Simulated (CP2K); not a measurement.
Runs of CP2K 2026.2 on TlF. It takes space group Fmmm (No. 69, orthorhombic). Conventional cell: a = 5.180 Å, b = 5.495 Å, c = 6.080 Å, α = 90.00°, β = 90.00°, γ = 90.00°. Tl (site symmetry mmm) is surrounded by 4 F at 2.59 to 2.75 Å. F (site symmetry mmm) has 4 Tl at 2.59 to 2.75 Å as nearest neighbours. 

```csv
level,cutoff of the non-local correlation (Ry),gap on the mesh (eV),pressure (GPa),relaxed volume (Å³/atom),largest force (eV/Å)
PBEsol,-,1.69,0.0,(a),0.02
vdW-DF-cx,300,(b),0.0,21.65,0.03
PBE,-,2.16,0.0,23.14,-
LDA,-,1.35,0.0,20.07,-
```

Alike in all rows: task relaxation of cell and atoms; potentials or basis POTENTIAL_UZH Tl GTH-PBE-q13, F GTH-PBE-q7; TZVP-MOLOPT-PBE-GTH basis; no spin polarisation; cell relaxed; k mesh 6 × 6 × 6; smearing fermi-dirac 0.05 eV.

Q: Fill in the values left out.

A: (a) 21.28; (b) 1.87.

Caveats: spin-orbit coupling is left out, which as a rule narrows the gap of such compounds by several tenths of an eV; the basis of atomic orbitals isn't converged, which shifts pressures, moduli and gaps; the potentials were made for another functional, which shifts forces and pressure (some runs).

A k mesh can miss the band edges, and the runs leave out spin-orbit coupling on Tl.

Wall times with 2 atoms in the input: LDA cell relaxation, 9 min; PBE cell relaxation, 10 min; vdW-DF-cx cell relaxation, 11 min; PBEsol cell relaxation, 14 min. They ran on one thread of Arm Neoverse V2. Launch command: `OMP_NUM_THREADS=1 cp2k.psmp -i tlf_vcrelax.inp -o tlf_vcrelax.out`. This isn't a like-for-like benchmark. The hosts were shared with other jobs, which can slow a run.
